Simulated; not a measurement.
The geometry is COD entry 9008776, unchecked; take it as a test cell.

An input for ZrB and the output that it gave: DFT, PBEsol, all-electron LAPW, scalar-relativistic.

Command: `dft run input.yaml --threads 1 --pin off --max-ram 3072MiB --backend cpu --events-out ev --progress --plain --runs-dir out` The run took 19 s on 1 thread of Intel(R) Xeon(R) Platinum 8488C (Sapphire Rapids) (shared host), peak memory 0.46 GiB.

```yaml
crystal:
  lattice:
    - [0.0, 2.325, 2.325]
    - [2.325, 0.0, 2.325]
    - [2.325, 2.325, 0.0]
  atoms:
    - { symbol: Zr, position: [0.0, 0.0, 0.0] }
    - { symbol: B, position: [0.5, 0.5, 0.5] }
kpoints:
  mp_grid: { grid: [14, 14, 14] }
  band_path:
    path:
      - [0.0, 0.0, 0.0]
      - [0.5, 0.0, 0.5]
      - [0.625, 0.25, 0.625]
      - [0.375, 0.375, 0.75]
      - [0.0, 0.0, 0.0]
      - [0.5, 0.5, 0.5]
      - [0.5, 0.25, 0.75]
      - [0.5, 0.0, 0.5]
    npoints: 14
scf:
  occupations: { method: fermi_dirac, width: 0.05 }
hamiltonian:
  xc: pbesol
  pseudopotentials: { kind: all_electron, lapw: { basis_error: 0.00025 } }
output:
  forces: true
  stress: true
  eigenvalues: true
  populations: true
  dos: { projected: true, de: 0.2, e_range: [-14, 8] }
```

Output:

```
Zr: projections on atomic orbitals take those of the free atom 1s2 2s2 2p6 3s2 3p6 3d10 4s2 4p6 4d2 5s2, of charge +0.00 (hamiltonian.pseudopotentials.projection_atoms)
B: projections on atomic orbitals take those of the free atom 1s2 2s2 2p1, of charge +0.00 (hamiltonian.pseudopotentials.projection_atoms)
LAPW: plane waves up to 8.678 Å⁻¹, error target 2.5e-4 eV per atom; small_component_spin mean_spin; B in spheres of 0.994 Å, 5 of its electrons in bands, Dirac shells []; Zr in spheres of 1.331 Å, 30 of its electrons in bands, Dirac shells []
Engine: dft
Pseudopotentials: kind: all_electron
Pseudopotential: Zr, LAPW, valence charge 30, Koelling and Harmon's equation, gaussian nucleus
Pseudopotential: B, LAPW, valence charge 5, Koelling and Harmon's equation, gaussian nucleus
Functional definition: PBEsol
  exchange = pbesol_x
  correlation = pbesol_c
Crystal: 2 atoms, lattice volume = 25.136 Å³
Basis set: ecut = 286.9287277348299 eV, 283 PW (Γ), exchange–correlation at level 2
Bands: 22, of which v1, the nominal top of the filled ones, is band 18 counted from 1 (17 counted from 0)
Symmetry: 48 space group operations
Space group: Fm-3m (ITA 225), of the structure as read, at distance tolerance 2.9e-5 Å
k-points: 104 of 2744
Non-local potential: Zr, projectors of the file, none
Non-local potential: B, projectors of the file, none
Initial density: superposition of atomic densities (chi_scale 0.1, normalization cell, long waves kept (reshape's long-wave potential 0.00 eV rms))
Initial wavefunctions: plane waves of lowest kinetic energy (no species holds an atomic orbital)
Functional: x = pbesol(κ = 0.804, μ = 0.12345679012345678), c = pbesol(β = 0.046)
iter 1 solved again at ethr=5.13e-3 eV; its pass at ethr=1.00e-1 eV (dr2=1.80e0 eV) is discarded
SCF iter   1: F=—  HF=-98546.116306 eV  |F-HF|=—  |Δ(HF+E_count)|=         —  Δρ=7.09e-2  dr2=1.79e0  ethr=5.13e-3  ⟨swp⟩=2.0  Hψ=15258  notcnv=0
preconditioner: auto → Kerker (q_TF=auto, 2.883 Å⁻¹)  [metal: Δε(μ)=0.002 eV  Ē_g=18.163 eV  σ=0.050 eV  W_gap=0.01  n_scr=14 (ndim 8)  ℏωp=26.7 eV  f_vac=0.000  D(μ)=1.06/eV (n_scr^D=14)]
SCF iter   2: F=—  HF=-98545.446279 eV  |F-HF|=—  |Δ(HF+E_count)|=   6.70e-1  Δρ=2.77e-2  dr2=2.81e-1  ethr=5.12e-3  ⟨swp⟩=2.8  Hψ=6320  notcnv=0
SCF iter   3: F=—  HF=-98545.394384 eV  |F-HF|=—  |Δ(HF+E_count)|=   5.19e-2  Δρ=1.40e-2  dr2=7.30e-2  ethr=8.02e-4  ⟨swp⟩=2.0  Hψ=7063  notcnv=0
iter 4 solved again at ethr=1.91e-6 eV; its pass at ethr=2.08e-4 eV (dr2=6.70e-4 eV) is discarded
SCF iter   4: F=—  HF=-98545.387081 eV  |F-HF|=—  |Δ(HF+E_count)|=         —  Δρ=1.87e-3  dr2=6.72e-4  ethr=1.91e-6  ⟨swp⟩=2.1  Hψ=11679  notcnv=0
the basis was enlarged: its passes take 249.2 KiB over the memory plan, 1 of 1 planned eigensolver slots
SCF iter   5: F=—  HF=-98545.386067 eV  |F-HF|=—  |Δ(HF+E_count)|=   1.01e-3  Δρ=1.04e-3  dr2=2.68e-4  ethr=1.91e-6  ⟨swp⟩=2.0  Hψ=6607  notcnv=0
SCF iter   6: F=—  HF=-98545.386050 eV  |F-HF|=—  |Δ(HF+E_count)|=   1.69e-5  Δρ=3.73e-4  dr2=4.73e-5  ethr=7.65e-7  ⟨swp⟩=2.0  Hψ=6607  notcnv=0
SCF iter   7: F=—  HF=-98545.386045 eV  |F-HF|=—  |Δ(HF+E_count)|=   5.56e-6  Δρ=5.81e-5  dr2=8.38e-7  ethr=1.35e-7  ⟨swp⟩=2.0  Hψ=6607  notcnv=0
SCF iter   8: F=—  HF=-98545.386045 eV  |F-HF|=—  |Δ(HF+E_count)|=   1.55e-7  Δρ=1.99e-5  dr2=1.07e-7  ethr=2.39e-9  ⟨swp⟩=2.0  Hψ=6607  notcnv=0
SCF iter   9: F=-98545.386045 eV  HF=-98545.386045 eV  |F-HF|=1.05e-9  |Δ(HF+E_count)|=   2.54e-8  Δρ=2.49e-6  dr2=9.10e-10  ethr=3.06e-10  ⟨swp⟩=2.9  Hψ=6834  notcnv=0
SCF 1 converged in 9 iterations: F = -98545.386045 eV  dr2 = 9.10e-10
NSCF: frozen V_eff on 99 k-points
SCF converged after 9 iterations
Free energy (F): -98545.386045 eV
Harris-Foulkes:  -98545.386045 eV  (|F-HF|=1.05e-9)
Internal energy: -98545.377102 eV  (E = F + TS)
E sigma→0 (E₀):  -98545.381573 eV
Entropy (-TS):   -0.008942 eV (-4.471 meV/atom)
Fermi energy:    16.158328 eV
--- Per-component energies (eV) ---
  E_band       = -4342.595131
  E_kinetic    = 101767.526987
  E_xc         = -3165.518825
  E_electrostatic = -197147.385265  (all electrons and nuclei)
  E_smearing   = -0.008942  (= −TS)
  E_closure    = 0.000000  (closes the sum)
  E_atoms      = -98529.939280  (free atoms, spherical and without spin; not in F)
  Σ components = -98545.386045   (vs F -98545.386045, Δ=0.00e0)
  Basis errors (estimates in eV, not in F): energy 8.6e-5 per atom: plane waves 7.8e-5 (4.5e-5 summed), levels above the bands 3.8e-37, relativity 6.7e-9, radial functions 8.0e-6, core shells 5.7e-13; eigenvalues (radial functions only) 1.1e-6; not estimated: angular momenta, meshes, grids; target (lapw.basis_error) 2.5e-4; muffin-tin radii B 0.994 Å, Zr 1.331 Å
--- Forces (eV/Å), atoms counted from 1 ---
  atom   1  Zr    -0.00000000     0.00000000    -0.00000000
  atom   2  B      0.00000000    -0.00000000    -0.00000000
  max |Σ_I F_I| component: 7.23e-31 eV/Å
--- Stress (GPa, compression-positive) ---
       29.415692       0.000000      -0.000000
        0.000000      29.415692      -0.000000
       -0.000000      -0.000000      29.415692
  P = ⅓ Tr σ = 29.4157 GPa (294.157 kbar)
--- Band table (eV; the first three rows and the last of 104) ---
  k-point 0: bands = ["-379.6044", "-292.7338", "-292.7338", "-292.7338", "-154.2250", "-150.1665", "-150.1665", "-150.1665", "-150.1526", "-150.1526", "-30.4799", "-8.2538", "-8.2538", "-8.2538", "7.8655", "18.0661", "18.0661", "18.0661", "19.8727", "19.8727", "20.0238", "20.0238"]
  k-point 1: bands = ["-379.6044", "-292.7338", "-292.7338", "-292.7338", "-154.2250", "-150.1665", "-150.1665", "-150.1665", "-150.1526", "-150.1526", "-30.4739", "-8.3057", "-8.2586", "-8.2586", "8.0069", "17.6375", "17.9911", "17.9911", "18.9004", "18.9004", "20.2434", "21.3475"]
  k-point 2: bands = ["-379.6044", "-292.7338", "-292.7338", "-292.7338", "-154.2250", "-150.1665", "-150.1665", "-150.1665", "-150.1526", "-150.1526", "-30.4571", "-8.4486", "-8.2719", "-8.2719", "8.4122", "16.7531", "17.2848", "17.2848", "18.8696", "18.8696", "20.5907", "22.8986"]
  k-point 103: bands = ["-379.6044", "-292.7338", "-292.7338", "-292.7338", "-154.2250", "-150.1665", "-150.1665", "-150.1665", "-150.1526", "-150.1526", "-30.3164", "-8.9225", "-8.8036", "-8.6016", "10.6566", "15.1093", "15.3145", "15.3562", "20.8308", "21.8919", "23.1218", "24.4206"]
--- Löwdin populations: 2 sites ---
  site symbol       q [e]
     0     Zr     39.4324
     1      B      5.5450
  spilling = 0.000504 (of n_electrons = 45.000000)
```

Spin polarisation is left out, and whether a magnetic state lies lower isn't shown here.
